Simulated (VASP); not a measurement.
# TiAu under changes of volume

One of the cells (17.572 Å³/atom); the others are scaled copies at fixed shape and fractional positions:

```
Au Ti
1.0
     3.27555    0.00000    0.00000
     0.00000    3.27555    0.00000
     0.00000    0.00000    3.27555
Au Ti
1 1
Direct
  0.00000 0.00000 0.00000
  0.50000 0.50000 0.50000
```

Measurements of this composition are mostly on another form, of space group No. 51.

| Property | Result |
| --- | --- |
| Program | VASP 6.6.1 |
| Functional | PBE |
| Potentials or basis | VASP PAW PBE potentials, release 64 (Au, Ti_sv) |
| Cutoff | 520 eV |
| k mesh | 8 × 8 × 8 |
| Occupations | fermi-dirac, width 0.05 eV |
| Spin | no spin polarisation |

```tsv
volume (Å³/atom)	energy over the lowest point (meV/atom)	pressure (GPa)
16.194	37.58	11.5
16.538	?	?
16.883	4.71	4.1
17.572	0.00	-1.7
17.917	6.38	-4.2
18.261	17.70	-6.4
```

Task: What does the run at 16.538 Å³/atom give?

Result: Energy over the lowest point 17.21 meV/atom; pressure 7.6 GPa.

Worked out: A Birch-Murnaghan fit of order 3 (a polynomial in V^(-2/3)) to the other rows has its minimum at 17.35 Å³/atom with B0 = V·E''(V) = 140 GPa and B' = 4.8. It gives 17.23 meV/atom at 16.538 Å³/atom, against the run's 17.21, and -dE/dV = 7.6 GPa, against 7.6.

Energies are extrapolated to zero smearing.

Timing: 6 timed runs behind this (PBE equation of state; inputs of 2 atoms) took 9.8 to 15 s of wall time each (median 11 s), on one MPI rank of Intel Xeon 6975P-C (Granite Rapids). Launch command: `mpirun -np 1 vasp_std > vasp.out`. The hosts were shared, so the times are rough.
